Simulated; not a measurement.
# LaS: from pressures at one cell to lattice constants

```xyz
2
Lattice="0.0000 2.9210 2.9210 2.9210 0.0000 2.9210 2.9210 2.9210 0.0000" Properties=species:S:1:pos:R:3 pbc="T T T"
La    0.0000    0.0000    0.0000
S     2.9210    2.9210    2.9210
```

The cell is COD entry 9008660, as deposited and not checked against the literature; nothing was relaxed. It is an old determination, and later ones may differ.

No spin–orbit coupling, which matters for the heavy atoms here.

All-electron LAPW, scalar-relativistic.

Sampling and basis: a Γ-centred 9×9×9 k mesh, Fermi–Dirac smearing of 0.03 eV, basis error target 0.5 meV/atom, no spin polarisation.

With PBE, a Birch–Murnaghan fit over five volumes gives V0 = 25.44 Å³/atom, B0 = 80.3 GPa and B0′ = 4.50. At the listed cell (24.92 Å³/atom) the functionals give these pressures:

| functional | P (GPa) |
| --- | --- |
| PBE | 1.74 |
| LDA | -3.34 |
| PBEsol | -1.62 |
| r²SCAN | 2.12 |

**Question.** Taking the stiffness at this cell, B = B0 + B0′P = 88.1 GPa, to hold for all functionals, estimate each one's zero-pressure volume for this shape.

**Answer.** Murnaghan's form from the cell, V0 = V (1 − B0′P/B)^(−1/B0′), gives LDA 24.06, PBEsol 24.49, r²SCAN 25.57 Å³/atom, against 25.44 for PBE; in length, LDA -1.8 %, PBEsol -1.3 %, r²SCAN +0.2 % from PBE. Each functional's own stiffness differs, by 20 to 30 % at times, and the shifts of volume are uncertain by as much.

**Question.** A second r²SCAN run at V/V(cell) = 0.96 gives 6.28 GPa. Use both r²SCAN points to improve its estimate.

**Answer.** The mean modulus over that step is −ΔP/Δln V = 102 GPa. A Murnaghan curve with the same B0′ through both points has B0 = 83 GPa and V0 = 25.53 Å³/atom, which replaces the first estimate of 25.57.

Cost: 9 timed runs behind this (inputs of 2 atoms) took 7.7 to 18 s of wall time each (median 13 s), on one thread of Arm Neoverse V1 (where recorded). Launch command: `dft run input.yaml --threads 1 --pin off --max-ram 2048MiB --backend cpu --events-out ev --progress --plain --runs-dir out`. Some hosts were shared, so the times are rough. The program was a development build.
